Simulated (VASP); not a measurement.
**HfS2: dielectric tensor with BEEF-vdW**

The system is HfS2.

```
Hf S
1.0
     3.63966    0.00000    0.00000
    -1.81983    3.15204    0.00000
     0.00000    0.00000    6.05556
Hf S
1 2
Direct
  0.00000 0.00000 0.00000
  0.33333 0.66667 0.23605
  0.66667 0.33333 0.76395
```

The cell is a database's computed one.

```yaml
Program: VASP 6.6.1
Task: dielectric tensor
Functional: BEEF-vdW
Potentials_or_basis: VASP PAW PBE potentials, release 64 (Hf_pv, S)
Cutoff: 520 eV
k_mesh: 8 × 8 × 5
Occupations: fermi-dirac, width 0.02 eV
Spin: no spin polarisation
Further_INCAR_settings: ALGO = Fast; EDIFF = 1e-08
```

The band gap on the k mesh is 1.32 eV, indirect (least direct gap 2.02 eV) and the electronic dielectric tensor (diagonal) is 9.66, 9.66, 4.38. The born charges (mean of the diagonal) is Hf +5.15; S -2.57 e.

Levels at points of the mesh, in eV from the valence-band top:
```tsv
k point	band 8	band 9	band 10	band 11	band 12	band 13	band 14	band 15
(0.00, 0.00, 0.00)	-2.70	-0.05	-0.04	-0.04	2.11	2.11	2.79	5.61
(0.50, 0.00, 0.00)	-2.39	-2.32	-1.69	-1.20	1.44	4.09	4.12	6.45
```

Electronic dielectric tensor:
```
9.66 0.00 0.00
0.00 9.66 0.00
0.00 0.00 4.38
```

Born effective charge tensors (e):
atom 1, Hf
```
6.85 0.00 0.00
0.00 6.85 0.00
0.00 0.00 1.74
```
atom 2, S
```
-3.43  0.00  0.00
 0.00 -3.43  0.00
 0.00  0.00 -0.87
```
atom 3, S
```
-3.43  0.00  0.00
 0.00 -3.43  0.00
 0.00  0.00 -0.87
```

Wall time 24 min on 1 thread of Intel(R) Xeon(R) Platinum 8488C (Sapphire Rapids), on a shared host, peak memory 0.6 GiB.

The gap isn't set beside the measured one, since this odd mesh misses points on the zone boundary.

Caveat: spin-orbit coupling is left out, which moves the levels of the heavy elements; an odd mesh through Γ misses points on the zone boundary, where band edges often lie.
